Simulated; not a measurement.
## Mo: settings compared

The input file (plane waves):

```yaml
crystal:
  lattice:
    - [-1.565323, 1.565323, 1.565323]
    - [1.565323, -1.565323, 1.565323]
    - [1.565323, 1.565323, -1.565323]
  atoms:
    - { symbol: Mo, position: [0.0, 0.0, 0.0] }
  symmetry: { tolerance: 0.0003 }
kpoints:
  mp_grid: { grid: [8, 8, 8], shift: [0, 0, 0] }
magnetization:
  spin_polarized: false
scf:
  occupations: { method: fermi_dirac }
hamiltonian:
  pseudopotentials: { kind: paw }
  xc: pbe
basis:
  ecutwfc: 420
output:
  forces: true
  stress: true
  eigenvalues: true
```

Run with:

```bash
dft run input.yaml --threads 1 --pin off --max-ram 2560MiB --backend cpu --events-out ev --progress --plain --runs-dir out
```

Origin of the cell: a database entry, scaled a little.

The smearing width isn't typed, so it takes its default of 0.1 eV.

Output of this run (shortened):

```
Pseudopotentials: kind: paw
Pseudopotential: Mo, paw, valence charge 14, recommended cutoff 420 eV (normal), Mo.paw
Functional definition: PBE
  exchange = pbe_x(kappa = kappa, mu = beta*pi^2/3)
  correlation = pbe_c(beta = beta)
Crystal: 1 atoms, lattice volume = 15.342 Å³
Basis set: ecut = 420 eV, 321 PW (Γ), exchange–correlation on 40×40×40 points (8 copies of the dense FFT grid, shifted against one another)
Bands: 11, of which v1, the nominal top of the filled ones, is band 7 counted from 1 (6 counted from 0)
Symmetry: 48 space group operations
Space group: Im-3m (ITA 229), of the structure as read, at distance tolerance 7.5e-4 Å
k-points: 29 of 512
Initial density: superposition of atomic densities (neutral atoms: chi_scale 0, normalization atom), corrected by the library's trained network
Functional: x = pbe(κ = 0.804, μ = 0.219515), c = pbe(β = 0.066725)
SCF iter   1: F=—  HF=-4956.001531 eV  Δρ=2.57e-3  dr2=4.60e-4
SCF iter   2: F=—  HF=-4956.001550 eV  Δρ=1.28e-3  dr2=9.05e-5
SCF iter   3: F=—  HF=-4956.001565 eV  Δρ=2.59e-4  dr2=8.41e-6
SCF iter   4: F=—  HF=-4956.001562 eV  Δρ=5.81e-5  dr2=1.69e-7
SCF iter   5: F=-4956.001562 eV  HF=-4956.001562 eV  Δρ=1.88e-5  dr2=1.82e-8
SCF iter   6: F=-4956.001562 eV  HF=-4956.001562 eV  Δρ=6.49e-6  dr2=1.85e-9
SCF 1 converged in 6 iterations: F = -4956.001562 eV  dr2 = 1.85e-9
SCF converged after 6 iterations
Free energy (F): -4956.001562 eV
Harris-Foulkes:  -4956.001562 eV  (|F-HF|=1.05e-9)
Internal energy: -4955.974355 eV  (E = F + TS)
E sigma→0 (E₀):  -4955.987959 eV
Entropy (-TS):   -0.027207 eV (-27.207 meV/atom)
Fermi energy:    21.474645 eV
--- Per-component energies (eV) ---
  E_band       = -48.559904
  E_kinetic    = 442.002207
  E_local      = -770.421710  (includes V_loc(G=0)·N_el)
  E_nonlocal   = 142.729602
  E_hartree    = 255.383380
  E_xc         = -183.932339
  E_vxc        = -229.609760  (∫ρ·V_xc dr)
  E_paw        = -3201.320175  (= ΣΔE_a)
  E_vpaw       = -144.026276  (= ΣTr[D̂ρ^β])
  E_aug_tail   = 0.000045  (compensation charges beyond the density's cutoff)
  E_ewald      = -1640.415367
  E_smearing   = -0.027207  (= −TS)
  Σ components = -4956.001562   (vs F -4956.001562, Δ=0.00e0)
--- Forces (eV/Å), atoms counted from 1 ---
  atom   1  Mo    -0.000000     0.000000     0.000000
  max |Σ_I F_I| component: 0.0 eV/Å
--- Stress (GPa, compression-positive) ---
        8.259273       0.000000      -0.000000
        0.000000       8.259273      -0.000000
       -0.000000      -0.000000       8.259273
  P = ⅓ Tr σ = 8.2593 GPa (82.593 kbar)
```

The same input was run again with these changes:

1. `scf.lower_state_search` default → light; `hamiltonian.hubbard` default → { sites: [{ species: Mo, l: d, u_eff: 2.0 }], double_counting: fll }
2. `scf.convergence.dr2_threshold` default → 1.0e-05
3. `magnetization` { spin_polarized: false } → { spin_polarized: true } (starts: ferro); typed moments: Mo1 2
4. `scf.n_extra_bands` default → 0; `scf.occupations` { method: fermi_dirac } → { method: fermi_dirac, width: 0.3 }; `scf.max_iter` default → 75

```tsv
run	end	SCF iterations	P (GPa)	max force component (eV/Å)	moment (μB)	ΔE(σ→0) (meV/atom)
base	converged	6	8.26	0.000	–	0
1	converged	6	8.96	0.000	–	–
2	converged	6	8.26	0.000	–	0.00
3	converged	10	8.26	0.000	0.00	0.00
4	input refused	0	–	–	–	–
```

Energies are compared only where functional, datasets, charge and starting cell are the same.

Caveats of the base run: no moments, though an odd count or open d shells may carry them; the k mesh is coarse if the cell is a metal.

Run 2: the SCF threshold is loose for forces.
Run 3: a starting moment was lost.

Cost: 4 of the runs behind this took 0.44 to 1.2 s of wall time each, on one thread (processor not recorded). The program was a development build.
